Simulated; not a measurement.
Strain response of BaGaSi

All numbers below come from DFT PBEsol, scalar-relativistic, plane waves, PAW. (420 eV cutoff, 12×12×8 k-mesh, Gaussian smearing of 0.10 eV, no spin polarisation)

Starting point, cell and atoms relaxed:

```yaml
crystal:
  lattice:
    - [4.21196, 0.00000, 0.00000]
    - [-2.10598, 3.64766, 0.00000]
    - [0.00000, 0.00000, 5.04322]
  atoms:
    - { symbol: Ba, position: [0.00000, 0.00000, 0.00000] }
    - { symbol: Ga, position: [0.33333, 0.66667, 0.50000] }
    - { symbol: Si, position: [0.66667, 0.33333, 0.50000] }
```

Deformation: c alone is stretched, the rest of the cell is held and the atoms relax, all within the symmetry that the strain leaves. Energies are extrapolated to zero smearing.

| strain (%) | ΔE (meV/atom) | a (Å) | b (Å) | c (Å) |
| --- | --- | --- | --- | --- |
| -6.0 | 27.9 | 4.212 | 4.212 | 4.741 |
| -4.0 | 12.1 | 4.212 | 4.212 | 4.841 |
| -2.0 | 3.0 | 4.212 | 4.212 | 4.942 |
| +0.0 | 0.0 | 4.212 | 4.212 | 5.043 |
| +2.0 | 2.8 | 4.212 | 4.212 | 5.144 |
| +4.0 | 10.7 | 4.212 | 4.212 | 5.245 |
| +6.0 | 23.2 | 4.212 | 4.212 | 5.346 |

Q: What stiffness (1/V) d²E/dε² at zero strain does a cubic fit over all points give?

A: A cubic fit gives (1/V) d²E/dε² = 88 GPa at zero strain (the elastic constant along c at held a and b).

Timing: 7 of the runs behind this (PBEsol single point; inputs of 3 atoms) took 14 to 16 s of wall time each (median 15 s), on one thread (processor not recorded). The program was a development build.
